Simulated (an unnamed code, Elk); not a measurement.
# LaZn by two all-electron programs

```
La Zn
1.0
     3.75000    0.00000    0.00000
     0.00000    3.75000    0.00000
     0.00000    0.00000    3.75000
La Zn
1 1
Cartesian
  1.8750 1.8750 1.8750
  0.0000 0.0000 0.0000
```

Atom numbers follow the list: La1, Zn2.

The cell is COD entry 9008827, as deposited and not checked against the literature; nothing was relaxed.

No spin–orbit coupling, which matters for the heavy atoms here.

Levels of theory: DFT, PBE, all-electron LAPW, scalar-relativistic (unnamed code); DFT, PBE, all-electron APW+lo, Dirac cores, scalar-relativistic bands (Elk 11.2.3 with local patches).

For LAPW: a Γ-centred 9×9×9 k mesh, Fermi–Dirac smearing of 0.05 eV, basis error target 1 meV/atom, no spin polarisation. Elk uses a Γ-centred 8×8×8 k mesh, Fermi–Dirac smearing of 0.0272 eV, R·Kmax = 8 on the mean sphere radius, lmax = 10; local orbitals for empty d or f shells were added to the species files.

Levels are in eV from the Fermi level of each run, named by the unnamed code's filling and matched by band index.

(1) Give the gap or its absence and band levels at some symmetry points as each program finds them.

(2) How closely do the listed levels (all under 8 eV) agree, and where least?

Results:

(1) Gap: none: with an odd electron count and no spin polarisation the bands can't all be full, a metal in this set-up (spin order or a larger cell could open a gap).
```
                                         quantity  unnamed    Elk  difference
third level below zero at X (0.000, 0.500, 0.000)  -6.838  -6.782      +0.056
  highest filled level at X (0.000, 0.500, 0.000)  -2.547  -2.534      +0.013
    lowest empty level at X (0.000, 0.500, 0.000)   0.101   0.111      +0.010
     third empty level at X (0.000, 0.500, 0.000)   1.158   1.168      +0.010
third level below zero at Γ (0.000, 0.000, 0.000)  -6.045  -6.029      +0.016
  highest filled level at Γ (0.000, 0.000, 0.000)  -0.401  -0.389      +0.012
    lowest empty level at Γ (0.000, 0.000, 0.000)   1.706   1.724      +0.018
third level below zero at M (0.500, 0.500, 0.000)  -6.941  -6.890      +0.051
  highest filled level at M (0.500, 0.500, 0.000)  -4.219  -4.202      +0.017
    lowest empty level at M (0.500, 0.500, 0.000)   0.342   0.354      +0.012
     third empty level at M (0.500, 0.500, 0.000)   0.483   0.501      +0.018
```

(2) On average within 21 meV; the largest difference is 56 meV, for the third level below zero at X (0.000, 0.500, 0.000). Mesh, smearing or basis can differ between the runs, so the differences give a measure of numerical error and don't rank the programs.

Wall-clock with 2 atoms in the input: unnamed code, 27 s on one thread of Intel Xeon Platinum 8259CL (Skylake/Cascade Lake). The hosts were shared with other jobs. The unnamed code was a development build.
